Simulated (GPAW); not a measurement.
# HgS (Fm-3m) in GPAW: notebook

Runs on HgS. Level: PBE. Tasks: single point.

Everything below comes from runs of GPAW 26.7.0. Logs are shortened: lines on timing, memory, paths and dates and some standing lists are left out, and cuts for length are marked. The log counts tension as positive stress, the text compression.

### Step 1. Starting point

It takes space group Fm-3m (No. 225, cubic). Conventional cell: a = 5.582 Å, b = 5.582 Å, c = 5.582 Å, α = 90.00°, β = 90.00°, γ = 90.00°. Hg (site symmetry m-3m) is surrounded by 6 S at 2.79 Å. S (site symmetry m-3m) has 6 Hg at 2.79 Å as nearest neighbours.

Measurements of this composition are mostly on another form, of space group No. 152.

### Step 2. Single point, PBE

Contents of run.py:

```python
from ase.io import read
from gpaw import PW
from gpaw.dft import DFT

atoms = read('HgS.cif')

dft = DFT(atoms,
          mode=PW(600),
          xc='PBE',
          kpts={'size': (8, 8, 8), 'gamma': True},
          occupations={'name': 'fermi-dirac', 'width': 0.05},
          nbands=18,
          convergence={'density': 1e-05, 'energy': 1e-05},
          maxiter=150,
          txt='gpaw.txt')
print(f'Energy: {dft.calculate_energy():.6f} eV')
print('Forces (eV/A):')
print(dft.calculate_forces().round(4))
print('Stress (eV/A^3):', dft.calculate_stress().round(6))
dft.write_gpw_file('gs.gpw')
```

Contents of HgS.cif:

```cif
data_HgS
_cell_length_a 3.94673771
_cell_length_b 3.94673771
_cell_length_c 3.94673771
_cell_angle_alpha 60.00000000
_cell_angle_beta 60.00000000
_cell_angle_gamma 60.00000000
_space_group_name_H-M_alt 'P1'
_space_group_name_Hall 'P 1'
_space_group_IT_number 1
loop_
_space_group_symop_operation_xyz
'x,y,z'
loop_
_atom_site_label
_atom_site_type_symbol
_atom_site_symmetry_multiplicity
_atom_site_Wyckoff_symbol
_atom_site_fract_x
_atom_site_fract_y
_atom_site_fract_z
_atom_site_occupancy
Hg1 Hg 1 a 0.0000000000 0.0000000000 0.0000000000 1
S1 S 1 a 0.5000000000 0.5000000000 0.5000000000 1
```

Potentials or basis: GPAW PAW data sets (gpaw-data 1.2.1), pw.

On the command line:

```console
OMP_NUM_THREADS=1 python run.py
```

gpaw.txt:

```text
Diagonalizing LCAO Hamiltonian
Converting LCAO to pw mode

                   S

       Hg

Atoms  # Å, Bohr magnetons
|   | symbol |        x |        y |        z |    initial magnetic moments |
|---|--------|----------|----------|----------|-----------------------------|
| 0 |     Hg | 0.000000 | 0.000000 | 0.000000 | ( 0.0000,  0.0000,  0.0000) |
| 1 |      S | 3.946738 | 2.278650 | 1.611249 | ( 0.0000,  0.0000,  0.0000) |

Unit cell  # Å
| periodic |        x |        y |        z |  lengths |    angles |
|----------|----------|----------|----------|----------|-----------|
|      yes | 3.946738 | 0.000000 | 0.000000 | 3.946738 | 60.000000 |
|      yes | 1.973369 | 3.417975 | 0.000000 | 3.946738 | 60.000000 |
|      yes | 1.973369 | 1.139325 | 3.222498 | 3.946738 | 60.000000 |

Number of symmetries: 48
Symmetry operations  # r_c * U_cc + t_c -> r_c
|    | kind |            matrix            |
|----|------|------------------------------|
|  0 |  σ   |  1, 0, 0,  1, 0,-1,  1,-1, 0 |
|  1 |  C2  |  1, 0, 0,  1,-1, 0,  1, 0,-1 |
|  2 |  E   |  1, 0, 0,  0, 1, 0,  0, 0, 1 |
|  3 |  σ   |  1, 0, 0,  0, 0, 1,  0, 1, 0 |
|  4 |  C4  |  1, 0,-1,  1, 0, 0,  1,-1, 0 |
|  5 |  S6  |  1, 0,-1,  1,-1, 0,  1, 0, 0 |
|  6 |  σ   |  1, 0,-1,  0, 1,-1,  0, 0,-1 |
|  7 |  C3  |  1, 0,-1,  0, 0,-1,  0, 1,-1 |
|  8 |  S6  |  1,-1, 0,  1, 0, 0,  1, 0,-1 |
|  9 |  C4  |  1,-1, 0,  1, 0,-1,  1, 0, 0 |
| 10 |  C3  |  1,-1, 0,  0,-1, 1,  0,-1, 0 |
| 11 |  σ   |  1,-1, 0,  0,-1, 0,  0,-1, 1 |
| 12 |  σ   |  0, 1, 0,  1, 0, 0,  0, 0, 1 |
| 13 |  C4  |  0, 1, 0,  0, 1,-1, -1, 1, 0 |
| 14 |  C3  |  0, 1, 0,  0, 0, 1,  1, 0, 0 |
| 15 |  S6  |  0, 1, 0, -1, 1, 0,  0, 1,-1 |
| 16 |  C2  |  0, 1,-1,  1, 0,-1,  0, 0,-1 |
| 17 |  σ   |  0, 1,-1,  0, 1, 0, -1, 1, 0 |
| 18 |  S4  |  0, 1,-1,  0, 0,-1,  1, 0,-1 |
| 19 |  C4  |  0, 1,-1, -1, 1, 0,  0, 1, 0 |
| 20 |  C3  |  0, 0, 1,  1, 0, 0,  0, 1, 0 |
| 21 |  σ   |  0, 0, 1,  0, 1, 0,  1, 0, 0 |
| 22 |  S6  |  0, 0, 1,  0,-1, 1, -1, 0, 1 |
| 23 |  C4  |  0, 0, 1, -1, 0, 1,  0,-1, 1 |
| 24 |  S4  |  0, 0,-1,  1, 0,-1,  0, 1,-1 |
| 25 |  C3  |  0, 0,-1,  0, 1,-1,  1, 0,-1 |
| 26 |  C2  |  0, 0,-1,  0,-1, 0, -1, 0, 0 |
| 27 |  S6  |  0, 0,-1, -1, 0, 0,  0,-1, 0 |
| 28 |  S4  |  0,-1, 1,  1,-1, 0,  0,-1, 0 |
| 29 |  C4  |  0,-1, 1,  0, 0, 1, -1, 0, 1 |
| 30 |  C2  |  0,-1, 1,  0,-1, 0,  1,-1, 0 |
| 31 |  σ   |  0,-1, 1, -1, 0, 1,  0, 0, 1 |
| 32 |  C3  |  0,-1, 0,  1,-1, 0,  0,-1, 1 |
| 33 |  S6  |  0,-1, 0,  0, 0,-1, -1, 0, 0 |
| 34 |  S4  |  0,-1, 0,  0,-1, 1,  1,-1, 0 |
| 35 |  C2  |  0,-1, 0, -1, 0, 0,  0, 0,-1 |
| 36 |  C2  | -1, 1, 0,  0, 1, 0,  0, 1,-1 |
| 37 |  S6  | -1, 1, 0,  0, 1,-1,  0, 1, 0 |
| 38 |  S4  | -1, 1, 0, -1, 0, 1, -1, 0, 0 |
| 39 |  C3  | -1, 1, 0, -1, 0, 0, -1, 0, 1 |
| 40 |  S6  | -1, 0, 1,  0, 0, 1,  0,-1, 1 |
| 41 |  C2  | -1, 0, 1,  0,-1, 1,  0, 0, 1 |
| 42 |  C3  | -1, 0, 1, -1, 1, 0, -1, 0, 0 |
| 43 |  S4  | -1, 0, 1, -1, 0, 0, -1, 1, 0 |
| 44 |  C2  | -1, 0, 0,  0, 0,-1,  0,-1, 0 |
| 45 |  i   | -1, 0, 0,  0,-1, 0,  0, 0,-1 |
| 46 |  σ   | -1, 0, 0, -1, 1, 0, -1, 0, 1 |
| 47 |  C2  | -1, 0, 0, -1, 0, 1, -1, 1, 0 |

BZ-sampling:
  Number of BZ points: 512
  Number of IBZ points: 29

  Monkhorst-Pack size: [8, 8, 8]
  Monkhorst-Pack shift: [0.0625, 0.0625, 0.0625]

K-points  # in reciprocal-cell coordinates
|     |                                coordinates |     weight |
|-----|--------------------------------------------|------------|
|   0 | (  0.00000000,   0.00000000,   0.00000000) | 0.00195312 |
|   1 | (  0.12500000,   0.12500000,   0.00000000) | 0.01171875 |
|   2 | (  0.12500000,   0.12500000,   0.12500000) | 0.01562500 |
|   3 | (  0.25000000,   0.12500000,   0.12500000) | 0.02343750 |
|   4 | (  0.25000000,   0.25000000,   0.00000000) | 0.01171875 |
|   5 | (  0.25000000,   0.25000000,   0.12500000) | 0.04687500 |
|   6 | (  0.25000000,   0.25000000,   0.25000000) | 0.01562500 |
|   7 | (  0.37500000,   0.25000000,  -0.37500000) | 0.04687500 |
|   8 | (  0.37500000,   0.25000000,   0.12500000) | 0.04687500 |
|   9 | (  0.37500000,   0.25000000,   0.25000000) | 0.04687500 |
| ... |                                            |            |
|  28 | (  0.50000000,   0.50000000,   0.50000000) | 0.00781250 |

Plane wave coefficients: 1475
Cutoff: 600.0 eV

Spin-components: 1 (collinear spins)
Bands:           18
Projectors:      11
Spin-degeneracy: 2
Datatype:        complex128

Parallelization:
  kpt:    1
  domain: 1
  band:   1

Density:
  Valence electrons: 24.0
  Components: 1
  Grid points: [24 24 24]
  Charge: 0.0  # |e|

Potential:
  Grid points: [24 24 24]

species:
  Hg:
    name:    Mercury
    Z:       80.0
    valence: 18
    core:    62
    charge:  0.0  # [|e|]
    compensation charges:
      type: gauss
      rc: 0.41  # [Å]
      lmax: 2
    cutoffs:
      filter: 2.17  # [Å]
      core: 2.06  # [Å]
    projectors
    | kind |    occ | energy [eV] | rcut [Å] |
    |------|--------|-------------|----------|
    |   6s |  2.000 |      -6.783 |    1.307 |
    |   5p |  6.000 |     -66.572 |    1.291 |
    |   6p |  0.000 |      -1.056 |    1.291 |
    |   5d | 10.000 |      -9.891 |    1.302 |
    |    s |        |      20.429 |    1.307 |
    |    d |        |      17.320 |    1.302 |

    Using partial waves for Hg as LCAO basis

  S:
    name:    Sulfur
    Z:       16.0
    valence: 6
    core:    10
    charge:  0.0  # [|e|]
    compensation charges:
      type: gauss
      rc: 0.24  # [Å]
      lmax: 2
    cutoffs:
      filter: 1.77  # [Å]
      core: 1.66  # [Å]
    projectors
    | kind |    occ | energy [eV] | rcut [Å] |
    |------|--------|-------------|----------|
    |   3s |  2.000 |     -17.254 |    0.974 |
    |   3p |  4.000 |      -7.008 |    0.979 |
    |    s |        |       9.957 |    0.974 |
    |    p |        |      20.203 |    0.979 |
    |    d |        |       0.000 |    0.900 |

    Using partial waves for S as LCAO basis

Reference energy: -544013.398625  # eV

eigensolver:
  PPCG
  Converge bands: occupied
  niter=2

density mixing:
  MSR1-Mixer
  Pratt-step length: 0.05
  Maximum mixing coefficient: 0.75
  Old densities: 10
  SVD Regularization: 0.005
  Good broyden scale: 1.0
  Trust region scale: 1.0
  Backstep threshold: 4.0
  History deletion threshold: 6.0
  Fourier metric: weight=20.0, sigma=0.015

occupation numbers:
  Fermi-Dirac:
    width: 0.0500  # eV

poisson solver:
  ecut: 4800.0  # eV

xc functional:
  name: PBE with 2 nearest neighbor stencil

convergence criteria:
- Maximum integral of absolute [dens]ity change: 1e-05 electrons / valence electron
- Maximum [total energy] change in last 3 cyles: 1e-05 eV / valence electron
- Maximum integral of absolute [eigenst]ate change: 4e-08 eV^2 / valence electron
maximum number of iterations: 150

SCF iterations
|iter     | |      energy | eigst |  dens |
|---------|-|-------------|-------|-------|
|iter:   1| |   -5.346298 | -0.18 |       |
|iter:   2| |   -5.245539 | -2.13 | -1.27 |
|iter:   3| |   -4.998600 | -1.80 | -1.32 |
|iter:   4| |   -5.016109 | -2.61 | -1.83 |
|iter:   5| |   -5.022645 | -3.10 | -2.21 |
|iter:   6| |   -5.023115 | -4.50 | -3.16 |
|iter:   7| |   -5.023194 | -5.02 | -3.71 |
|iter:   8| |   -5.023194c| -7.00 | -4.48 |
|iter:   9| |   -5.023194c| -7.82c| -5.03c|
SCF steps: 9
Energy contributions relative to reference atoms: (reference = -544013.398625)

Energy contributions:
  Kinetic:          27.063253
  Coulomb:         -22.219979
  Zero:             -2.105817
  External:          0.000000
  Xc:               -7.756170
  Entropy:          -0.008961
  Spinorbit:         0.000000
  ----------------------------
  Free energy:      -5.027675
  Extrapolated:     -5.023194

Forces  # eV/Ang
|        x |        y |       z |
|----------|----------|---------|
|  0.00000 | -0.00000 | 0.00000 |  # Hg   0
| -0.00000 | -0.00000 | 0.00000 |  # S    1

Stress tensor  # eV/Ang^3
|        x |         y |         z |
|----------|-----------|-----------|
| 0.001523 |  0.000000 | -0.000000 |
| 0.000000 |  0.001523 |  0.000000 |
| 0.000000 | -0.000000 |  0.001523 |

Writing to gs.gpw (mode='')

  __  _  _
 | _ |_)|_||  |
 |__||  | ||/\| - 26.7.0

Input parameters:
  mode=PW(ecut=600.0),
  convergence={'density': 1e-05, 'energy': 1e-05},
  kpts=MonkhorstPack(size=(8, 8, 8), gamma=True),
  maxiter=150,
  nbands=18,
  occupations=Occupations(name='fermi-dirac', width=0.05),
  xc=XC(name='PBE')
# Writing to gs.gpw (mode='')
```

Run time: 17 s. Hardware: 1 thread of Arm Neoverse V1, shared host; peak memory 0.16 GiB.

What came out:

- Free energy: -5.0277 eV
- Pressure: -0.2 GPa
- Band gap on the k mesh: none (metal or under the smearing width)

### Step 3. Single point, PBE

Contents of run.py:

```python
from ase import Atoms
from ase.dft.bandgap import bandgap
from ase.io import write
from ase.units import GPa
from gpaw import GPAW, PW

atoms = Atoms(['Hg', 'S'],
              cell=[[0.0, 2.790765, 2.790765],
                    [2.790765, 0.0, 2.790765],
                    [2.790765, 2.790765, 0.0]],
              scaled_positions=[[0.0, 0.0, 0.0],
                                [0.5, 0.5, 0.5]],
              pbc=True)

calc = GPAW(mode=PW(600),
            xc='PBE',
            kpts={'size': (8, 8, 8), 'gamma': True},
            occupations={'name': 'methfessel-paxton', 'order': 0, 'width': 0.013000000000000001},
            nbands=18,
            convergence={'density': 1e-05, 'energy': 1e-05},
            maxiter=150,
            txt='gpaw.txt')
atoms.calc = calc
energy = atoms.get_potential_energy()
forces = atoms.get_forces()
stress = atoms.get_stress()
calc.write('gs.gpw')
write('result.traj', atoms)
print(f'Energy: {energy:.6f} eV')
print('Forces (eV/A):')
print(forces.round(4))
print('Stress (GPa):', (stress / GPa).round(3))
print('Fermi level:', round(calc.get_fermi_level(), 4), 'eV')
print(f'Gap: {bandgap(calc)[0]:.4f} eV, direct: {bandgap(calc, direct=True)[0]:.4f} eV')
```

Potentials or basis: GPAW PAW data sets (gpaw-data 1.2.1), pw.

On the command line:

```console
OMP_NUM_THREADS=1 python run.py
```

It took 14 s on 1 thread of Arm Neoverse V2, shared host; peak memory 0.16 GiB.

It converged, with:

- Free energy: -5.0224 eV
- Pressure: -0.3 GPa
- Band gap on the k mesh: none (metal or under the smearing width)

Levels at points of the mesh, in eV from the Fermi level:
```tsv
k point	band 10	band 11	band 12	band 13	band 14
(0.00, 0.00, 0.00)	-1.20	-1.20	-1.20	-0.73	9.56
(0.50, 0.50, 0.00)	-4.28	-2.41	-2.41	-1.44	6.72
(0.50, 0.50, 0.50)	-4.81	0.14	0.14	3.21	4.90
```

The run has no spin-orbit coupling, so splittings on Hg are missing.

### Step 4. Single point, PBE

Contents of run.py:

```python
from ase.dft.bandgap import bandgap
from ase.io import read, write
from ase.units import GPa
from gpaw import GPAW, PW

atoms = read('POSCAR')

calc = GPAW(mode=PW(600),
            xc='PBE',
            kpts={'size': (8, 8, 8), 'gamma': True},
            occupations={'name': 'methfessel-paxton', 'order': 0, 'width': 0.014},
            nbands=18,
            convergence={'density': 1e-05, 'energy': 1e-05},
            maxiter=150,
            txt='gpaw.txt')
atoms.calc = calc
energy = atoms.get_potential_energy()
forces = atoms.get_forces()
stress = atoms.get_stress()
calc.write('gs.gpw')
write('result.traj', atoms)
print(f'Energy: {energy:.6f} eV')
print('Forces (eV/A):')
print(forces.round(4))
print('Stress (GPa):', (stress / GPa).round(3))
print('Fermi level:', round(calc.get_fermi_level(), 4), 'eV')
print(f'Gap: {bandgap(calc)[0]:.4f} eV, direct: {bandgap(calc, direct=True)[0]:.4f} eV')
```

Contents of POSCAR:

```
HgS
1.0
    0.0000000000      2.7907650000      2.7907650000
    2.7907650000      0.0000000000      2.7907650000
    2.7907650000      2.7907650000      0.0000000000
Hg S
1 1
Direct
    0.0000000000      0.0000000000      0.0000000000
    0.5000000000      0.5000000000      0.5000000000
```

On the command line:

```console
OMP_NUM_THREADS=1 python run.py
```

It took 14 s on 1 thread of Arm Neoverse V2, shared host; peak memory 0.16 GiB.

Results (log left out):

| Item | Value |
| --- | --- |
| Free energy | -5.0224 eV |
| Pressure | -0.3 GPa |
| Band gap on the k mesh | none (metal or under the smearing width) |

Levels at points of the mesh, in eV from the Fermi level:
| k point | band 9 | band 10 | band 11 | band 12 | band 13 | band 14 |
| --- | --- | --- | --- | --- | --- | --- |
| (0.00, 0.00, 0.00) | -6.25 | -1.20 | -1.20 | -1.20 | -0.73 | 9.56 |
| (0.50, 0.50, 0.00) | -5.25 | -4.28 | -2.41 | -2.41 | -1.44 | 6.72 |
| (0.50, 0.50, 0.50) | -5.94 | -4.81 | 0.14 | 0.14 | 3.21 | 4.90 |

The run has no spin-orbit coupling, so splittings on Hg are missing.

### Step 5. For comparison

An earlier run on the cell as given: functional PBE; potentials or basis GPAW PAW data sets (gpaw-data 1.2.1); cutoff 600 eV; basis pw; k mesh 8 × 8 × 8; occupations fermi-dirac, width 0.05 eV; no spin polarisation.

* Pressure: -0.2 GPa
* Band gap on the k mesh: none (metal or under the smearing width)

### Step 6. Summary

| smearing | gap on the mesh (eV) | pressure (GPa) |
| --- | --- | --- |
| fermi-dirac 0.05 eV | none | -0.2 |
| gaussian 0.013 eV | none | -0.3 |
| gaussian 0.014 eV | none | -0.3 |

Alike in all rows: task single point; level PBE; potentials or basis GPAW PAW data sets (gpaw-data 1.2.1), pw; no spin polarisation; cell as given; k mesh 8 × 8 × 8; cutoff (eV) 600.

Every run on the cell as given and a fine mesh finds a metal.

Total energies depend on the potentials used, so only differences within one code and one set of settings carry meaning.
